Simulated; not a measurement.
# Infrared modes and screening in RbAlF4 (P4/mmm)

Perturbation theory with PBEsol in a plane-wave code on the PBEsol cell, ground state and force constants on a 6×6×4 mesh. The values are computed, spin-unpolarised, and not measurements.

It is tetragonal, P4/mmm (No. 123); conventional cell a = 3.670 Å, c = 6.277 Å, 14.09 Å³ an atom. Rb is surrounded by 8 F at 2.93 Å; Al is surrounded by 6 F at 1.77–1.84 Å; F is surrounded by 2 Al at 1.84 Å; F is surrounded by 1 Al at 1.77 Å and 4 Rb at 2.93 Å.

```
CELL_PARAMETERS angstrom
3.67040 0.00000 0.00000
0.00000 3.67040 0.00000
0.00000 0.00000 6.27702
ATOMIC_POSITIONS crystal
Rb 0.50000 0.50000 0.50000
Al 0.00000 0.00000 0.00000
F 0.50000 0.00000 0.00000
F 0.00000 0.50000 0.00000
F 0.00000 0.00000 0.28211
F 0.00000 0.00000 0.71789
```

Optical modes without the longitudinal term:

| ω (cm⁻¹) | degeneracy | IR intensity, summed over the level ((D/Å)²/amu) |
| --- | --- | --- |
| 73 | 2 | 1.36 |
| 75 | 1 | 1.19 |
| 195 | 2 | 0.54 |
| 220 | 2 | 0.00 |
| 225 | 1 | 0.00 |
| 314 | 2 | 14.18 |
| 378 | 1 | 0.61 |
| 520 | 1 | 0.00 |
| 582 | 2 | 12.24 |
| 655 | 1 | 10.51 |

All optical modes at Γ are real, from 73 to 655 cm⁻¹ without the longitudinal term; this says nothing of other wave vectors. With the long-range field the highest mode reaches 751 cm⁻¹. Of the real levels 7 are infrared active, the strongest at 314 cm⁻¹.

ε∞: 2.10 along x and y, 2.06 along z. With the ions relaxed, ε⁰ is 7.7 along x and y, 8.1 along z. Born charges, averaged over directions: Rb +1.26, Al +2.92, F -1.05 e.

For comparison, on the r2SCAN cell the mean ε∞ is 2.00 with r2SCAN (ground state on 6×6×4; least gap 8.06 eV), 2.07 with PBE (ground state on 6×6×4; least gap 7.20 eV).

Time and hardware: 8 timed runs behind this took 3.4 to 64 s of wall time each (median 13 s), on 2 threads of AMD EPYC 7R13 (Zen 3). Of these: PBE band structure (6 atoms), 3.4 s; r2SCAN single point (6 atoms), 5.1 s; PBE relaxation (6 atoms), 9.8 s; PBEsol relaxation (6 atoms), 10 s; r2SCAN relaxation (6 atoms), 16 s; PBEsol phonon run, 64 s. Each time covers all that its run computed. The hosts were shared, and the program was a development build.
